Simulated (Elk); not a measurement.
Wanted: the native input for an Elk 11.2.3 (patched build) run.

- Task: band structure
- Functional: PBE
- Potentials or basis: APW+lo
- rgkmax: 8
- k mesh: 11 × 11 × 11
- Occupations: fermi-dirac, width 0.05 eV
- Spin: no spin polarisation
- Band path: G-X-Y-S-G-Z-S1-N-P-Y1-Z
- tasks: [0, 21]
- Muffin-tin radii: As 2.13, Ta 2.49 bohr
- gmaxvr: 14
- lmaxapw: 10
- lmaxo: 10
- nrmtscf: 1.5
- nempty: 8
- epspot: 1e-06
- epsengy: 1e-05
- maxscl: 120
- tforce: yes

The system is TaAs.

```xyz
4
Lattice="-1.7218 1.7218 5.8679 1.7218 -1.7218 5.8679 1.7218 1.7218 -5.8679" Properties=species:S:1:pos:R:3 pbc="T T T"
Ta    0.0000    0.0000    5.8676
Ta    1.7218    0.0000    2.9336
As    0.0000    0.0000    0.9698
As    0.0000    1.7218    3.9037
```

The cell is a database's computed one.

One way to write it, as run:

elk.in

```
tasks
  0
  21

xctype
  20

rgkmax
  8.0

gmaxvr
  14.0

lmaxapw
  10

lmaxo
  10

nrmtscf
  1.5

nempty
  8

epspot
  1e-06

epsengy
  1e-05

maxscl
  120

stype
  3

swidth
  0.001837466

tforce
  .true.

plot1d
  11 80
  0.0 0.0 0.0
  -0.5 0.5 0.0
  -0.5 0.5 -0.0430497462
  -0.2715248731 0.2715248731 -0.2715248731
  0.0 0.0 0.0
  0.5 0.5 -0.5
  0.2715248731 0.7284751269 -0.7284751269
  0.0 0.5 -0.5
  -0.25 0.75 -0.25
  0.0430497462 0.9569502538 -0.5
  0.5 0.5 -0.5

sppath
  './'

avec
  -3.25375569228 3.25375569228 11.08880241854
  3.25375569228 -3.25375569228 11.08880241854
  3.25375569228 3.25375569228 -11.08880241854

atoms
  2
  'Ta.in'
  2
  0.4999673000 0.4999673000 0.0000000000   0.000 0.000 0.000
  0.2499673000 0.7499673000 0.5000000000   0.000 0.000 0.000
  'As.in'
  2
  0.0826321200 0.0826321200 0.0000000000   0.000 0.000 0.000
  0.8326321200 0.3326321200 0.5000000000   0.000 0.000 0.000

ngridk
  11 11 11
```

Ta.in

```
 'Ta'                                       : spsymb
 'tantalum'                                 : spname
  -73.0000                                  : spzn
   329847.8435                              : spmass
  0.234082E-06    2.4900    44.8877    700    : rminsp, rmt, rmaxsp, nrmt
  21                                        : nstsp
   1   0   1   2.00000  T                   : nsp, lsp, ksp, occsp, spcore
   2   0   1   2.00000  T
   2   1   1   2.00000  T
   2   1   2   4.00000  T
   3   0   1   2.00000  T
   3   1   1   2.00000  T
   3   1   2   4.00000  T
   3   2   2   4.00000  T
   3   2   3   6.00000  T
   4   0   1   2.00000  T
   4   1   1   2.00000  T
   4   1   2   4.00000  T
   4   2   2   4.00000  T
   4   2   3   6.00000  T
   4   3   3   6.00000  F
   4   3   4   8.00000  F
   5   0   1   2.00000  F
   5   1   1   2.00000  F
   5   1   2   4.00000  F
   5   2   2   3.00000  F
   6   0   1   2.00000  F
   1                                        : apword
    0.1500   0  F                           : apwe0, apwdm, apwve
   0                                        : nlx
   7                                        : nlorb
   0   2                                    : lorbl, lorbord
    0.1500   0  F                           : lorbe0, lorbdm, lorbve
    0.1500   1  F
   1   2                                    : lorbl, lorbord
    0.1500   0  F                           : lorbe0, lorbdm, lorbve
    0.1500   1  F
   2   2                                    : lorbl, lorbord
    0.1500   0  F                           : lorbe0, lorbdm, lorbve
    0.1500   1  F
   3   2                                    : lorbl, lorbord
    0.1500   0  F                           : lorbe0, lorbdm, lorbve
    0.1500   1  F
   3   2                                    : lorbl, lorbord
    0.1500   0  F                           : lorbe0, lorbdm, lorbve
   -0.8655   0  T
   0   2                                    : lorbl, lorbord
    0.1500   0  F                           : lorbe0, lorbdm, lorbve
   -2.6690   0  T
   1   2                                    : lorbl, lorbord
    0.1500   0  F                           : lorbe0, lorbdm, lorbve
   -1.3498   0  T
```

As.in

```
 'As'                                       : spsymb
 'arsenic'                                  : spname
  -33.0000                                  : spzn
   136573.7220                              : spmass
  0.348155E-06    2.1300    44.7786    500    : rminsp, rmt, rmaxsp, nrmt
  12                                        : nstsp
   1   0   1   2.00000  T                   : nsp, lsp, ksp, occsp, spcore
   2   0   1   2.00000  T
   2   1   1   2.00000  T
   2   1   2   4.00000  T
   3   0   1   2.00000  T
   3   1   1   2.00000  T
   3   1   2   4.00000  T
   3   2   2   4.00000  F
   3   2   3   6.00000  F
   4   0   1   2.00000  F
   4   1   1   1.00000  F
   4   1   2   2.00000  F
   1                                        : apword
    0.1500   0  F                           : apwe0, apwdm, apwve
   0                                        : nlx
   5                                        : nlorb
   0   2                                    : lorbl, lorbord
    0.1500   0  F                           : lorbe0, lorbdm, lorbve
    0.1500   1  F
   1   2                                    : lorbl, lorbord
    0.1500   0  F                           : lorbe0, lorbdm, lorbve
    0.1500   1  F
   2   2                                    : lorbl, lorbord
    0.1500   0  F                           : lorbe0, lorbdm, lorbve
    0.1500   1  F
   2   2                                    : lorbl, lorbord
    0.1500   0  F                           : lorbe0, lorbdm, lorbve
   -1.4917   0  T
   0   2                                    : lorbl, lorbord
    0.1500   0  F                           : lorbe0, lorbdm, lorbve
   -0.5401   0  T
```

Potentials or basis: APW+lo.

Run with:

```console
$ OMP_NUM_THREADS=8 elk
```

Results of the run:

```
Largest force                        : 0.028 eV/Å
Band gap along the path              : none (metal or under the smearing width)
Density of states at the Fermi level : 0.57 states/eV per cell
```

Caveat: spin-orbit coupling is left out, which moves the levels of the heavy elements; forces at this basis size can be off by some per cent; some core charge leaks from the spheres.

Run time: 6.9 min on 8 threads of Intel(R) Xeon(R) Processor @ 2.50GHz (Skylake/Cascade Lake), with other jobs on the host, peak memory 0.92 GiB.
